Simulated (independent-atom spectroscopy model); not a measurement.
# Microprobe k-ratios of LaB₂C₂

Material: LaB₂C₂, density 5.306 g/cm³ (from a cell in the Crystallography Open Database). Simulated microprobe data: single-scattering Monte Carlo (8000 tracks, Dirac elastic cross sections, Joy-Luo stopping), k-ratios against notional pure-element standards, absorption on the way out, no fluorescence or Coster-Kronig feeding. H to Be give no line. Absorption of lines under 1 keV comes from tables that are poor there, so their k-ratios are uncertain by tens of per cent; lines near an edge of the matrix are ill-defined too.

Beam 20 keV at normal incidence, take-off angle 52.5°.

```csv
line,mass share (%),k-ratio,k / mass fraction,escaping fraction,mean depth (nm)
La Lα,75.3,0.681,0.90,0.93,470
B Kα,11.7,0.214,1.83,0.30,580
C Kα,13.0,0.0593,0.46,0.12,580
```

Run: 0.94 s of CPU time on 1 thread of Intel(R) Xeon(R) Processor @ 2.60GHz (shared host), peak memory 0.87 GiB. The time includes the standards where they had not yet been cached.
